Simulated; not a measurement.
## CuI: frozen-core PAW against all-electron methods

```xyz
4
Lattice="3.7146 -3.6924 0.0001 3.7517 3.7298 0.0372 0.0215 0.0215 4.3070" Properties=species:S:1:pos:R:3 pbc="T T T"
Cu    3.7523    0.6253    3.2519
Cu    3.7356   -0.5665    1.0925
I     3.7393   -1.9695    3.2389
I     3.7486    2.0284    1.1054
```

Atom numbers follow the list: Cu1, Cu2, I3, I4.

Structure from Materials Project entry mp-1007922 (possibly hypothetical), not relaxed further. The listed cell was then made from it by scaling, straining or moving an atom.

No spin–orbit coupling, which matters for the heavy atoms here.

Levels of theory: DFT, PBE, PAW with the program's default frozen-core files, scalar-relativistic; DFT, PBE, all-electron PAW with datasets made for the crystal, scalar-relativistic; DFT, PBE, all-electron LAPW, scalar-relativistic.

For PAW: a Γ-centred 5×5×6 k mesh, Fermi–Dirac smearing of 0.02 eV, cutoff 420 eV, no spin polarisation. The crystal-made all-electron datasets (AE datasets) take a cutoff of 280 eV at this cell. LAPW targets a basis error of 0.5 meV/atom. The runs share mesh, smearing and spin set-up. Plane-wave (PAW) pressures include the program's estimate of the Pulay term.

Stress and pressure are positive in compression.

The change that made this cell: equal xy, yz and zx engineering shear strains of +1 %.

```
              quantity     PAW  AE datasets    LAPW
        pressure (GPa)    1.35         1.35    1.35
       stress xx (GPa)    0.90         0.89    0.90
       stress yy (GPa)    1.58         1.59    1.59
       stress zz (GPa)    1.57         1.57    1.58
       stress yz (GPa)   -0.34        -0.34   -0.34
       stress xz (GPa)   -0.06        -0.06   -0.06
force on Cu1, y (eV/Å)   0.108        0.107   0.107
 force on I3, y (eV/Å)  -0.138       -0.141  -0.141
         band gap (eV)   1.023        1.019   1.019
```

Timing: 3 timed runs behind this (inputs of 4 atoms) took 19 s to 3.4 min of wall time each, on one thread of Arm Neoverse V2. Launch command: `dft run input.yaml --threads 1 --pin off --max-ram 4096MiB --backend cpu --events-out ev --progress --plain --runs-dir out`. The hosts were shared, so the times are rough. The program was a development build.
